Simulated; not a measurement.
The system is ZrSe3.

```
Zr Se
1.0
     5.41090    0.00000    0.00000
     0.00000    3.74880    0.00000
    -1.22942    0.00000    9.36363
Zr Se
2 6
Cartesian
  3.4459 2.8116 3.2211
  0.7356 0.9372 6.1425
  -0.4156 2.8116 7.7812
  4.5971 0.9372 1.5825
  1.9280 2.8116 7.7344
  2.2535 0.9372 1.6293
  0.7395 2.8116 4.1762
  3.4420 0.9372 5.1875
```

* Program: an electronic-structure code
* Task: relaxation of cell and atoms
* Functional: PBE
* Potentials or basis: built-in PAW
* Cutoff: 420 eV (not typed: the program's choice for these potentials)
* k mesh: 5 × 7 × 3
* Occupations: fermi-dirac, width 0.05 eV
* Spin: no spin polarisation

At the start: volume 23.74 Å³/atom.

Problem. Where does the relaxation end?

Solution. It ends after 8 steps and the volume is 26.41 Å³/atom (+11.2 %); space group P2_1/m (No. 11, to 0.05 Å).

The path:
| step | energy change (eV) | largest force (eV/Å) | volume (Å³) |
| --- | --- | --- | --- |
| 1 | 0.0000 | 0.4248 | 189.94 |
| 2 | -0.0398 | 0.2620 | 209.35 |
| 3 | -0.0950 | 0.1209 | 207.67 |
| 4 | -0.1083 | 0.0415 | 213.24 |
| 5 | -0.1124 | 0.0156 | 212.69 |
| 6 | -0.1126 | 0.0043 | 211.93 |
| 7 | -0.1127 | 0.0047 | 211.25 |
| 8 | -0.1152 | 0.0047 | 211.25 |

Final structure:
```
CELL_PARAMETERS angstrom
5.47512 0.00000 0.00765
0.00000 3.78245 0.00000
-1.23078 0.00000 10.19876
ATOMIC_POSITIONS crystal
Zr 0.71761 0.75000 0.35441
Zr 0.28239 0.25000 0.64559
Se 0.10120 0.75000 0.80542
Se 0.89880 0.25000 0.19458
Se 0.53489 0.75000 0.80524
Se 0.46511 0.25000 0.19476
Se 0.23879 0.75000 0.44975
Se 0.76121 0.25000 0.55025
```

Caveat: the plane-wave basis is chosen anew once the cell has moved, so the energies of steps on either side of that aren't comparable; this functional lacks dispersion, which binds the layers, so the pressure and a relaxed spacing across them are unreliable.

Timing: the PBE cell relaxation behind this (8 atoms in its input) took 73 s of wall time on 4 threads of Arm Neoverse V1, with a peak memory of 0.86 GiB. Command: `dft run input.yaml --threads 4 --pin off --max-ram 11264MiB --backend cpu --events-out ev --progress --plain --runs-dir out`. The host was shared, and the program was a development build.
